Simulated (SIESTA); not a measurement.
The system is MnPd.

```xyz
2
Lattice="3.1101 0.0000 0.0000 0.0000 3.1101 0.0000 0.0000 0.0000 3.1101" Properties=species:S:1:pos:R:3 pbc="T T T"
Pd    1.5551    1.5551    1.5551
Mn    0.0000    0.0000    0.0000
```

The cell comes from a database or a generator and needn't be the stable form of this composition.

Base run:

| Item | Value |
| --- | --- |
| Program | SIESTA 5.4.2 |
| Functional | PBE |
| Potentials or basis | PseudoDojo 0.4 standard (PBE files) |
| Basis | DZP (energy shift 0.003 Ry; two zetas on semicore shells) |
| Grid cutoff | 800 Ry |
| Energy shift | 0.003 Ry |
| k mesh | 9 × 9 × 9 |
| Occupations | fermi-dirac, width 0.05 eV |
| Spin | collinear spin, ferromagnetic start |
| Starting moments | [0.0, 4.0] μB |
| Fixed moment | 2 μB |

Its results: pressure -10.9 GPa; site moments Pd -0.29; Mn +2.29 μB.

Question: After a change of settings the same cell gave: pressure -5.4 GPa; site moments Pd -0.28; Mn +3.28 μB. Which change was it?
A. fixed moment from 2 μB to 0 μB
B. fixed moment from 2 μB to 3 μB
C. fixed moment from 2 μB to 5 μB
D. fixed moment from 2 μB to 1 μB

Answer: B.

Caveats: short orbitals over semicore shells can move pressures by several GPa; the basis of atomic orbitals isn't converged, which shifts pressures, moduli and gaps; the total moment is fixed, so each spin has its own Fermi level; the moment is held away from its start (some runs).

Time and hardware: 6 timed runs behind this (PBE single point; inputs of 2 atoms) needed 5.1 to 9 min of wall time each (median 5.3 min), on one thread of AMD EPYC 7R43 (Zen 3). The hosts were shared with other jobs, which can slow a run.
